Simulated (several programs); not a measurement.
**Li2O (Fm-3m) from semi-empirical methods to plane-wave DFT**

Measured values to be reproduced:
- volume: 8.172 Å³ an atom (from the lattice constants; cubic lattice constant; a printed reference work on crystal structures of fluorite and antifluorite compounds)

Li2O (started from an entry of an open crystallographic database), relaxed with r2SCAN in the unnamed code, was computed with several methods. It is cubic, Fm-3m (No. 225); conventional cell a = 4.573 Å, 7.97 Å³ an atom. Around Li lie 4 O at 1.98 Å; around O lie 8 Li at 1.98 Å. No spin polarisation and no zero-point or thermal motion.

```
Li O
1.0
     0.00000    2.28637    2.28637
     2.28637    0.00000    2.28637
     2.28637    2.28637    0.00000
Li O
2 1
Direct
  0.25000 0.25000 0.25000
  0.75000 0.75000 0.75000
  0.00000 0.00000 0.00000
```

Gaps and times are for a single point on this cell; volume and bulk modulus come from each method's own relaxation or energy curve at fixed shape. Times are rough, from shared hosts (Arm Neoverse N1; Arm Neoverse V1; Arm Neoverse V2), and each method has its own mesh and cell size. A dagger marks a closed or tiny gap in a crystal that DFT finds insulating: a failure of the method or a wrong SCF state. PM6 (MOPAC), PM7 (MOPAC), GFN1-xTB (tblite), GFN2-xTB (tblite) treat a cluster of cells at its zone centre, which samples few k points: where these miss a band edge, the gap comes out too large for that reason alone. Gaps from k meshes are read at a limited set of points (mesh, symmetry points, PBE's band edges), so each method's own least gap may be somewhat smaller. xTB and the PM methods were fitted mostly to molecules, and can miss a solid's gap by electronvolts. Minimal bases can be far off for gaps. Times of the plane-wave ladder aren't listed, since it ran on unlike processors and cards. GLLB-SC's gap includes the derivative discontinuity. G0W0 is at finite bands, cutoff and mesh. d marks a direct gap, i an indirect one (no mark: not told apart), a dash a value that wasn't computed or didn't pass its checks.

| method | kind | gap (eV) | own volume (Å³/atom) | bulk modulus (GPa) | atoms computed | processor time |
| --- | --- | --- | --- | --- | --- | --- |
| PBEsol | semilocal | – | 8.01 | – | 3 | – |
| light PBE (260 eV and a coarse mesh) | light plane-wave | 5.19 i | – | – | 3 | 0.41 s |
| PBE | semilocal | 5.05 i | 8.25 | 80 | 3 | – |
| LDA | semilocal | 4.86 i | 7.56 | – | 3 | – |
| r2SCAN | semilocal | 5.77 i | 7.97 | 87 | 3 | – |
| GLLB-SC (GPAW) | model potential | 8.97 | – | – | 3 | – |
| PM7 (MOPAC) | semi-empirical | 10.12 | – | – | cluster | – |
| PM6 (MOPAC) | semi-empirical | 11.98 | – | – | cluster | – |
| PBE/single zeta (GPAW) | small basis | 3.48 d | – | – | 3 | – |
| GFN1-xTB (tblite) | tight binding | 0.01† | – | – | cluster | – |
| GFN2-xTB (tblite) | tight binding | 0.00† | – | – | cluster | – |
| G0W0@PBE0 (180 eV screening cutoff) | many-body | 8.39 | – | – | 3 | – |
| G0W0@PBE (260 eV screening cutoff) | many-body | 7.46 | – | – | 3 | – |
| PBE/SZV (CP2K) | small basis | 3.52 d | – | – | 3 | – |
| G0W0@LDA (140 eV screening cutoff) | many-body | 7.31 | – | – | 3 | – |
| G0W0@r2SCAN (180 eV screening cutoff) | many-body | 7.72 | – | – | 3 | – |
| PBE/DZVP (CP2K) | small basis | 5.27 i | 8.32 | 80 | 3 | – |
| PBE0 | hybrid | 7.39 i | – | – | 3 | – |
| HSE06 | hybrid | 6.65 i | 7.94 | – | 3 | – |
| G0W0@HSE06 (180 eV screening cutoff) | many-body | 8.17 | – | – | 3 | – |
| DDH-PBE0 | hybrid | 8.28 i | – | – | 3 | – |
| r2SCANh | hybrid | 6.59 i | – | – | 3 | – |
| r2SCAN0 | hybrid | 7.84 i | – | – | 3 | – |

Against HSE06 (6.65 eV) and with closed or daggered gaps left aside, the nearest gap at the points sampled is that of r2SCANh (-0.06 eV) and the farthest that of PM6 (MOPAC) (+5.33 eV). HSE06 is only a yardstick of convenience: for gaps this wide it usually falls short of measured ones, so a larger value can be the better one.

Volumes against r2SCAN's: PBEsol +0.5 %, PBE +3.5 %, LDA -5.1 %, PBE/DZVP (CP2K) +4.4 %, HSE06 -0.4 %.

Comparison with experiment:
- Volume, measured 8.172 Å³ an atom: PBEsol -2.0 %, PBE +1.0 %, LDA -7.4 %, r2SCAN -2.5 %, PBE/DZVP (CP2K) +1.8 %, HSE06 -2.9 %.
The calculations are for a static lattice; samples hold vibrations, temperature and, in optical gaps, excitons. A measured value is shown where most reports agree with it, and only for the quantities listed.
